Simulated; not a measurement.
**MgSi: the effect of target pressure**

The system is MgSi.

```
CELL_PARAMETERS angstrom
2.90839 0.00000 0.00000
0.00000 2.90839 0.00000
0.00000 0.00000 4.10343
ATOMIC_POSITIONS crystal
Si 0.50000 0.50000 0.50000
Mg 0.00000 0.00000 0.00000
```

The cell comes from a database or a generator and needn't be the stable form of this composition.

Alike in all runs:

* Program: an electronic-structure code
* Task: relaxation of cell and atoms
* Functional: PBE
* Potentials or basis: built-in PAW
* Cutoff: 420 eV (not typed: the program's choice for these potentials)
* k mesh: 9 × 9 × 7
* Occupations: fermi-dirac, width 0.05 eV
* Spin: no spin polarisation

Each run relaxes the cell or the atoms first.

```csv
target pressure,relaxed volume (Å³/atom)
0 GPa,17.58
2 GPa,17.05
5 GPa,16.37
10 GPa,15.46
20 GPa,14.09
30 GPa,?
```

What does the run with target pressure 30 GPa give?

Relaxed volume 13.17 Å³/atom.

Worked out: In Murnaghan's law V^(-B') rises as a straight line in P. The other rows fit best with B' = 3.0, V0 = 17.57 Å³/atom and B0 = 64 GPa, which gives 13.11 Å³/atom at 30 GPa, against the run's 13.17.

Caveats: the plane-wave basis is chosen anew once the cell has moved, so the energies of steps on either side of that aren't comparable; the volume moved by over 15 % (some runs).

Time and hardware: 6 timed runs behind this (PBE cell relaxation; inputs of 2 atoms) took 4.4 to 5.8 s of wall time each (median 5.3 s), on 2 threads of Arm Neoverse V1. Launch command: `dft run input.yaml --threads 2 --pin off --max-ram 5632MiB --backend cpu --events-out ev --progress --plain --runs-dir out`. The hosts were shared, and the program was a development build.
